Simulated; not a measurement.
## Calculated gradients and hyperfine constants around a point defect for ZrO2 with Cr replacing Zr

Defect: Cr replacing Zr, cell charge -1, 24 atoms; a supercell of ZrO2 (fluorite type, Fm-3m) built from a COD entry, with the ions relaxed around the defect (PBE).

```cif
data_Zr7CrO16
_symmetry_space_group_name_H-M 'Immm'
_symmetry_Int_Tables_number 71
_cell_length_a 7.1701
_cell_length_b 7.1701
_cell_length_c 10.1400
_cell_angle_alpha 90.000
_cell_angle_beta 90.000
_cell_angle_gamma 90.000
loop_
_atom_site_label
_atom_site_type_symbol
_atom_site_symmetry_multiplicity
_atom_site_Wyckoff_symbol
_atom_site_fract_x
_atom_site_fract_y
_atom_site_fract_z
Cr Cr 2 a 0.0000 0.0000 0.0000
Zr2 Zr 2 b 0.5000 0.0000 0.0000
Zr3 Zr 8 k 0.2499 0.7500 0.2500
Zr7 Zr 2 d 0.5000 0.0000 0.5000
Zr8 Zr 2 c 0.9999 0.0000 0.5000
O9 O 8 m 0.2381 0.0000 0.1221
O11 O 8 l 0.4999 0.7615 0.3718
O12 O 8 l 0.9999 0.7448 0.3760
O15 O 8 m 0.7571 0.0000 0.6251
```

One atom of each set is listed; the run and its k-mesh use a cell of 24 atoms with edges of 7.17, 7.17, 7.17 Å.

Computed with an electronic-structure code: DFT, PBE, plane waves and PAW, scalar-relativistic, collinear spin, 420 eV cutoff, Γ-centred 3×3×3 k-points, Fermi–Dirac smearing 0.01 eV, cell charge -1. Start moments as typed (μB): 3 on each Cr, none on the rest.

Conventions: |V_zz| ≥ |V_yy| ≥ |V_xx|, η = (V_xx − V_yy)/V_zz, C_Q = eQV_zz/h.

Moments used: Q(53Cr) = -150.0 mb; Q(17O) = -25.58 mb; Q(91Zr) = -176.0 mb.

A_iso = (2μ₀/3) g_e μB g_N μN ρ_s(0)/(2S h), the Fermi-contact part, from the all-electron spin density at the nucleus; none is given for heavy atoms that carry spin.

(1) List the sites by distance from the defect with their parameters.

Results:

(1) The cell carries 3 unpaired electrons (S = 3/2).

```tsv
site	atoms alike	distance (Å)	to the next image (Å)	V_zz (10²¹ V/m²)	η	C_Q (MHz)	m (μB)	A_iso (MHz)
Cr	1	0.00	7.17	-6.06	0.48	22.0	2.55	34.0 (53Cr)
O9	4	2.11	5.57	3.13	0.02	-1.94	-0.02	1.6 (17O)
O11	4	2.28	5.45	1.11	0.30	-0.688	0.01	-7.8 (17O)
Zr3	4	3.58	3.59	-3.24	0.24	13.8	0.01	-2.1 (91Zr)
Zr2	1	3.58	3.59	-4.64	0.26	19.7	0.00	-4.3 (91Zr)
Zr7	1	3.59	3.59	7.71	0.57	-32.8	0.00	-1.1 (91Zr)
O15	4	4.18	4.23	0.34	0.96	-0.212	0.00	-0.2 (17O)
O12	4	4.18	4.19	-0.53	0.97	0.327	0.00	0.1 (17O)
Zr8	1	5.07	5.07	4.69	0.77	-20.0	0.00	0.5 (91Zr)
```

In the pure host every site is cubic and has no gradient, so all of these come from the defect and its images.

The impurity has 8 O at 2.11–2.28 Å.

The defect repeats with the cell of 24 atoms, so it feels its images. Zr3, Zr2, Zr7, O15, O12 and Zr8 lie about as near to a second image as to the first, so V_zz and η there (zeros too) aren't those beside a lone defect. The centre was started off its lattice site, so that it could distort. The gap on the mesh is only 0.24 eV, so the electronic state itself may be unsound. This high-symmetry form of ZrO2 is unstable when cold, to shifts of the oxygen columns, towards the tetragonal form. The symmetry of the cell holds that distortion back, wholly or in part, and it would change the field gradients, the more the larger the distortion. A uniform background compensates the cell's charge. Without spin–orbit coupling (the program notes it for Zr) the gradients can shift by some per cent, and by up to a factor of two as the program warns. With a gap of 0.2 eV on this mesh, small gradients can still move by 0.1 × 10²¹ V/m² or more as the k-mesh gets denser. Where η is near 1 the sign of V_zz means little. Semilocal functionals spread defect spins too far and underestimate core polarisation. Measured constants also hold orbital terms, which on transition-metal ions can be as large as the contact part and opposite in sign.

Time and hardware: a run of the calculation behind this (24 atoms in its input) took 2 min of wall time on 4 threads of Arm Neoverse V2, with a peak memory of 1.4 GiB. Launch command: `dft run input.yaml --threads 4 --pin off --max-ram 8192MiB --backend cpu --events-out ev --progress --plain --runs-dir out`. The machine was shared, and the program was a development build.
